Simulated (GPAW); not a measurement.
Runs of GPAW 26.7.0 on MgO2. It takes space group Pa-3 (No. 205, cubic). The conventional cell has a = 4.829 Å, b = 4.829 Å, c = 4.829 Å, α = 90.00°, β = 90.00°, γ = 90.00°. Around Mg (site symmetry -3) lie 6 O at 2.07 Å. Around O (site symmetry 3) lie 1 O at 1.50 Å. The cell is a database's computed one.

```tsv
task	level	potentials or basis	cell	k mesh	cutoff (eV)	maxiter	older calculator (legacy_gpaw)	convergence	supercell	supercell k mesh	other keys	gap on the mesh (eV)	pressure (GPa)	V0 of scaled cells (Å³/atom)	B0 (GPa)	largest force (eV/Å)
equation of state	PBEsol+D4	PAW data sets generated in the run's folder for this functional, pw	as given	4 × 4 × 4	800	150	-	-	-	-	-	-	-	9.36	(b)	-
equation of state	optB88-vdW	GPAW PAW data sets (gpaw-data 1.2.1), pw	as given	4 × 4 × 4	800	150	yes	-	-	-	-	-	-	9.69	133	-
phonons	vdW-DF	GPAW PAW data sets (gpaw-data 1.2.1), other valence, pw	atoms relaxed	4 × 4 × 4	680	60	-	density=1e-06 eigenstates=1e-09	1 × 1 × 1	4 × 4 × 4	several, not listed	3.97	-	-	-	-
single point	PBE	GPAW PAW data sets (gpaw-data 1.2.1), pw	atoms moved at random, drawn with an rms of 0.05 Å	6 × 6 × 6	800	150	-	-	-	-	-	3.67	5.9	-	-	1.10
band structure	PBE	SG15 ONCV 1.2, pw	as given	4 × 4 × 4	1100	150	-	-	-	-	-	3.94	5.3	-	-	(a)
```

Alike in all rows: no spin polarisation; smearing fermi-dirac 0.05 eV.

Problem. Fill in the values left out.

Solution. (a) 0.04; (b) 152.

Caveats: the cell was scaled at fixed shape and fractional positions, which overstates the stiffness of a crystal with free parameters, most of all of layers and chains (some runs); the PAW data sets were made with another functional, which shifts forces and pressure a little (some runs); the cutoff is short for stress and forces, so pressures can be off by a GPa or more (some runs); the LO-TO splitting is left out (some runs).

A k mesh can miss the band edges.

The runs don't all hold the same shells in valence.

Wall times: optB88-vdW equation of state (12 atoms), 13 min; PBEsol+D4 equation of state (12 atoms), 14 min; PBE band structure (12 atoms), 15 min; vdW-DF phonon run, 19 min; PBE single point (12 atoms), 24 min. They ran on one thread of Arm Neoverse N1 or Arm Neoverse V1. The times give a sense of scale, and aren't a controlled comparison. The hosts were shared with other jobs, which can slow a run.
